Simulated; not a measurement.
**Ba4LiBi3O12 — Bi-209 NMR of the central transition**

Cell: a Materials Project structure (computed, not necessarily an observed phase), taken as it stands.

Space group Im-3m (No. 229); a = 8.6376 Å.

| site | Wyckoff | site symmetry | x | y | z |
| --- | --- | --- | --- | --- | --- |
| Ba | 8c | .-3m | 0.2500 | 0.2500 | 0.2500 |
| Li | 2a | m-3m | 0.0000 | 0.0000 | 0.0000 |
| Bi | 6b | 4/mm.m | 0.5000 | 0.0000 | 0.0000 |
| O9 | 12e | 4m.m | 0.2611 | 0.0000 | 0.0000 |
| O15 | 12d | -4m.2 | 0.2500 | 0.0000 | 0.5000 |

One atom of each set is listed; the run and its k-mesh use a cell of 20 atoms with edges of 7.48, 7.48, 7.48 Å.

Computed with an electronic-structure code: DFT, r2SCAN, plane waves and PAW, scalar-relativistic, 500 eV cutoff, Γ-centred 4×4×4 k-points, Fermi–Dirac smearing 0.02 eV.

Bi-209 has I = 9/2 and Q = -516.0 mb (Pyykkö 2018); at 18.8 T its Larmor frequency is ν₀ = 130.9 MHz (from the bare nuclear moment; shielding lowers the observed one by a per cent or two). Only the quadrupole interaction is simulated: positions count from each site's isotropic chemical shift, and shift anisotropy, dipolar and J coupling are left out.

**Question.** Simulate the second-order pattern (static powder, Gaussian broadening 700 kHz) of site Bi (6 O at 2.06–2.16 Å).

**Answer.** The calculation gives C_Q = 499 MHz and η = 0.00, so ν_Q = 20.8 MHz and the centre of gravity lies at -20147 ppm (-2637 kHz).

```
offset (kHz)  height
     -9556.9       4
     -8893.1      80
     -8229.3     100
     -7565.4      64
     -6901.6      51
     -6237.8      45
     -5573.9      40
     -4910.1      38
     -4246.3      36
     -3582.4      35
     -2918.6      33
     -2254.8      33
     -1591.0      33
      -927.1      32
      -263.3      31
       400.5      26
      1064.4      27
      1728.2      29
      2392.0      31
      3055.9      36
      3719.7      45
      4383.5      71
      5047.4      57
      5711.2       3
```

An axis of threefold or higher order runs through Bi, so V_zz lies along it and η is zero.

With ν_Q/ν₀ up to 0.16, terms beyond second order are no longer negligible.

At this cell the r2SCAN pressure is -5 GPa, so with r2SCAN the cell would shrink if it were relaxed. The entry's cell may itself be off. The largest force is 0.7 eV/Å, so the atoms aren't at the calculated equilibrium and relaxing them would move these values. Spin–orbit coupling is left out, which by the program's warning shifts gradients at and beside heavy atoms such as Bi by some per cent, and by up to a factor of two. Newer work puts Q(²⁰⁹Bi) near −420 mb, which would lower these couplings by about a fifth.

The run behind this (20 atoms in its input) took 53 s on one thread of Arm Neoverse V2. The command was `dft run input.yaml --threads 1 --pin off --max-ram 2560MiB --backend cpu --events-out ev --progress --plain --runs-dir out`. The host was shared, and the program was a development build.
